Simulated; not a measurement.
A crystal relaxed with r2SCAN has space group R3c:H (No. 161) and a = 5.137 Å, c = 13.800 Å.

```json
{"atom": "Li", "site": "6a", "x": "0.6667", "y": "0.3333", "z": "0.0500"}
{"atom": "Xx", "site": "6a", "x": "0.6667", "y": "0.3333", "z": "0.3330"}
{"atom": "O", "site": "18b", "x": "0.0103", "y": "0.3805", "z": "0.2642"}
```

The r2SCAN gap is indirect, 4.36 eV (k = (0.146, 0.146, 0.177) to Γ), below the direct gap of 4.38 eV at Γ. With HSE06 the valence top lies at k = (0.146, 0.146, 0.177) and the conduction bottom at Γ, 5.42 eV higher; the smallest vertical gap, at Γ, is 5.45 eV. The PBE0 gap is indirect, 6.18 eV (k = (0.146, 0.146, 0.177) to Γ), below the direct gap of 6.21 eV at Γ. Meshes: r2SCAN 6×6×6, HSE06 4×4×4, PBE0 4×4×4. r2SCAN's ε∞ is 4.6 along x and y, 4.7 along z.

Q: Which element is Xx?
A. V
B. Ta
C. Sb
D. Nb

A: B. Xx is Ta: LiTaO₃ (from a published structure). Li has 6 O at 2.04–2.28 Å; Ta has 6 O at 1.91–2.07 Å; O has 2 Ta at 1.91–2.07 Å and 2 Li at 2.04–2.28 Å.

No spin polarisation; the structure comes from an open crystallographic database, the properties from the calculation.

No spin-orbit coupling is included; it can move band edges with weight on the heavy atoms by tenths of an eV.

Where an edge lies off the special points, it is a point of the mesh or the k point where a search put PBE's edge or least direct gap, reused for the other functionals, whose own edges may lie a little apart.

Coordinates of k points refer to the reciprocal vectors of the primitive cell of the runs.

The meshes of the hybrids are coarse, so their gaps aren't converged to the digits shown.

Run times: 7 timed runs behind this (inputs of 10 atoms) took 16 s to 4.5 min of wall time each (median 80 s), on 2 threads of AMD EPYC 7R13 (Zen 3), plus one NVIDIA H100 GPU for 2 of the runs. Of these: PBE band structure, 16 s on 2 threads; PBE relaxation, 78 s on 2 threads; PBE0 single point, 80 s on one NVIDIA H100 GPU, with 2 threads; HSE06 single point, 2.6 min on one NVIDIA H100 GPU, with 2 threads. Each time covers all that its run computed. The hosts were shared with other jobs. The program was a development build.
